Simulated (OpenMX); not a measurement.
TaRu, 2 atoms in the cell. The structure is orthorhombic, space group Cmmm (No. 65). The conventional cell has a = 3.308 Å, b = 4.683 Å, c = 4.162 Å, α = 90.00°, β = 90.00°, γ = 90.00°. Around Ta (site symmetry mmm) lie 4 Ru at 2.66 Å and 4 Ta at 2.87 Å. Ru (site symmetry mmm) has 4 Ta at 2.66 Å and 4 Ru at 2.87 Å as nearest neighbours. The cell comes from a database or a generator and needn't be the stable form of this composition.

* Program: OpenMX 3.8.5
* Task: single point
* Functional: PBE
* Potentials or basis: OpenMX 2013 PBE set, Ta7.0-s3p2d2f1, Ru7.0-s3p2d2, grid cutoff 400 Ry
* k mesh: 7 × 7 × 5
* Occupations: fermi-dirac, width 0.05 eV
* Spin: no spin polarisation
* Mixing scheme: rmm-diisk
* SCF threshold: 1e-08 Ha
* Solver: band
* Max SCF cycles: 100

Potentials or basis: OpenMX 2013 PBE set, Ta7.0-s3p2d2f1, Ru7.0-s3p2d2, grid cutoff 400 Ry.

Command:

```console
$ openmx TaRu.dat -nt 1 > TaRu.std
```

Hardware: 1 thread of Intel(R) Xeon(R) Platinum 8488C (Sapphire Rapids), with other jobs on the host.

How long does it take, and how much memory?

It took 5.3 min on 1 thread of Intel(R) Xeon(R) Platinum 8488C (Sapphire Rapids), on a shared host, peak memory 0.81 GiB. Counts: k points 123, basis 45, scf iterations 17.
